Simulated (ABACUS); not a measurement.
Runs of ABACUS 3.10.1 on SiO2. Symmetry: R32, No. 155, trigonal system. Conventional cell: a = 7.951 Å, b = 7.951 Å, c = 7.850 Å, α = 90.00°, β = 90.00°, γ = 120.00°. Si (site symmetry 2) is surrounded by 4 O at 1.61 to 1.62 Å. O (site symmetry 2) is surrounded by 2 Si at 1.61 Å. Around O (site symmetry 2) lie 2 Si at 1.62 Å. The cell comes from a database or a generator and needn't be the stable form of this composition.

| level | pressure (GPa) | relaxed volume (Å³/atom) | largest force (eV/Å) |
| --- | --- | --- | --- |
| SCAN | 0.0 | 16.48 | 0.01 |
| AM05 | 0.0 | 16.66 | 0.02 |
| PBE | 0.0 | (a) | 0.02 |
| PBEsol | 0.0 | (b) | 0.02 |
| WC | 0.0 | 16.49 | 0.02 |
| LDA | 0.0 | 16.29 | 0.01 |

Alike in all rows: task relaxation of cell and atoms; potentials or basis SG15 ONCV 1.2 PBE, DZP LCAO (the cutoffs set its grid); no spin polarisation; cell relaxed; k mesh 4 × 4 × 4; cutoff (eV) 1361; smearing fermi-dirac 0.05 eV.

Task: Estimate the missing entries.

Result: (a) 16.57; (b) 16.45.

Caveats: the atomic orbitals were generated for these runs and aren't a published set; the basis of atomic orbitals isn't converged, which shifts pressures, moduli and gaps; the potentials were made for another functional, which shifts forces and pressure (some runs).

Wall-clock times with 9 atoms in the input: AM05 cell relaxation, 99 s; LDA cell relaxation, 1.9 min; PBEsol cell relaxation, 2 min; WC cell relaxation, 2.7 min; PBE cell relaxation, 3.1 min; SCAN cell relaxation, 3.3 min. They ran on 4 MPI ranks of Intel Xeon Platinum 8488C (Sapphire Rapids). Each time covers all that its run computed. The hosts were shared with other jobs.
